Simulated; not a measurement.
TaO2:

```
CELL_PARAMETERS angstrom
5.00715 0.00000 0.00000
0.00000 5.00715 0.00000
0.00000 0.00000 2.87610
ATOMIC_POSITIONS crystal
Ta 0.50000 0.50000 0.00000
Ta 0.00000 0.00000 0.50000
O 0.78528 0.78528 0.00000
O 0.21472 0.21472 0.00000
O 0.28528 0.71472 0.50000
O 0.71472 0.28528 0.50000
```

The cell comes from a database or a generator and needn't be the stable form of this composition.

```yaml
Program: an electronic-structure code
Task: relaxation of cell and atoms
Functional: PBEsol
Potentials_or_basis: built-in PAW
Cutoff: "420 eV (not typed: the program's choice for these potentials)"
k_mesh: 6 × 6 × 9
Occupations: fermi-dirac, width 0.05 eV
Spin: no spin polarisation
```

At the start: volume 12.02 Å³/atom.

How do energy, volume and symmetry change on relaxing?

It ends after 8 steps and the volume is 11.65 Å³/atom (-3.1 %); space group P4_2/mnm (No. 136, to 0.05 Å).

Step by step:
```tsv
step	energy change (eV)	largest force (eV/Å)	volume (Å³)
1	0.0000	0.3358	72.11
2	-0.0784	0.0872	69.43
3	-0.0797	0.0626	69.93
4	-0.0800	0.0115	69.94
5	-0.0801	0.0000	69.94
6	-0.0719	0.0002	69.94
7	-0.0722	0.0003	69.89
8	-0.0720	0.0003	69.89
```

Final structure:
```xyz
6
Lattice="4.9432 0.0000 0.0000 0.0000 4.9432 0.0000 0.0000 0.0000 2.8602" Properties=species:S:1:pos:R:3 pbc="T T T"
Ta    2.4716    2.4716    0.0000
Ta    0.0000    0.0000    1.4301
O     3.8930    3.8930    0.0000
O     1.0501    1.0501    0.0000
O     1.4214    3.5217    1.4301
O     3.5217    1.4214    1.4301
```

Caveat: the plane-wave basis is chosen anew once the cell has moved, so the energies of steps on either side of that aren't comparable; the pressure holds a Pulay correction of +0.7 GPa for the finite cutoff; the PAW data sets come from PBE, with cores solved anew for the run's functional, which leaves a small shift of forces and pressure.

The PBEsol cell relaxation behind this (6 atoms in its input) needed 26 s (wall time) on 2 threads of Arm Neoverse V1, with a peak memory of 0.4 GiB. The command was `dft run input.yaml --threads 2 --pin off --max-ram 5632MiB --backend cpu --events-out ev --progress --plain --runs-dir out`. The host was shared, so the time is rough. The program was a development build.
